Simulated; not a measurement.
The system is YSi.

```xyz
4
Lattice="2.1433 -5.2838 0.0000 2.1433 5.2838 0.0000 0.0000 0.0000 3.8337" Properties=species:S:1:pos:R:3 pbc="T T T"
Y     2.1433   -3.7977    0.9584
Y     2.1433    3.7977    2.8752
Si    2.1433   -0.7981    0.9584
Si    2.1433    0.7981    2.8752
```

The cell is a database's computed one.

* Program: an electronic-structure code
* Task: relaxation of cell and atoms
* Functional: PBEsol
* Potentials or basis: built-in PAW
* Cutoff: 420 eV (not typed: the program's choice for these potentials)
* k mesh: 7 × 7 × 7
* Occupations: fermi-dirac, width 0.05 eV
* Spin: no spin polarisation
* Hubbard terms: Y d U = 1 eV

At the start: volume 21.71 Å³/atom.

Question: Where does the relaxation end?

Answer: It ends after 4 steps and the volume is 21.33 Å³/atom (-1.8 %); space group Cmcm (No. 63, to 0.05 Å).

The path:
| step | energy change (eV) | largest force (eV/Å) | volume (Å³) |
| --- | --- | --- | --- |
| 1 | 0.0000 | 0.0512 | 86.83 |
| 2 | -0.0084 | 0.0031 | 85.38 |
| 3 | -0.0084 | 0.0070 | 85.31 |
| 4 | -0.0083 | 0.0069 | 85.31 |

Final structure:
```
CELL_PARAMETERS angstrom
2.12749 -5.24807 0.00000
2.12749 5.24807 0.00000
0.00000 0.00000 3.82036
ATOMIC_POSITIONS crystal
Y 0.85956 0.14044 0.25000
Y 0.14044 0.85956 0.75000
Si 0.57613 0.42387 0.25000
Si 0.42387 0.57613 0.75000
```

Caveat: the plane-wave basis is chosen anew once the cell has moved, so the energies of steps on either side of that aren't comparable; U without spin polarisation on a metal has little footing; the PAW data sets come from PBE, with cores solved anew for the run's functional, which leaves a small shift of forces and pressure; the U is typed as a test and isn't derived for this compound.

Cost: the PBEsol+U cell relaxation behind this (4 atoms in its input) took 8.4 s of wall time on 2 threads of AMD EPYC 9R45 (Zen 5), with a peak memory of 0.59 GiB. The command was `dft run input.yaml --threads 2 --pin off --max-ram 5632MiB --backend cpu --events-out ev --progress --plain --runs-dir out`. The host was shared, so the time is rough. The program was a development build.
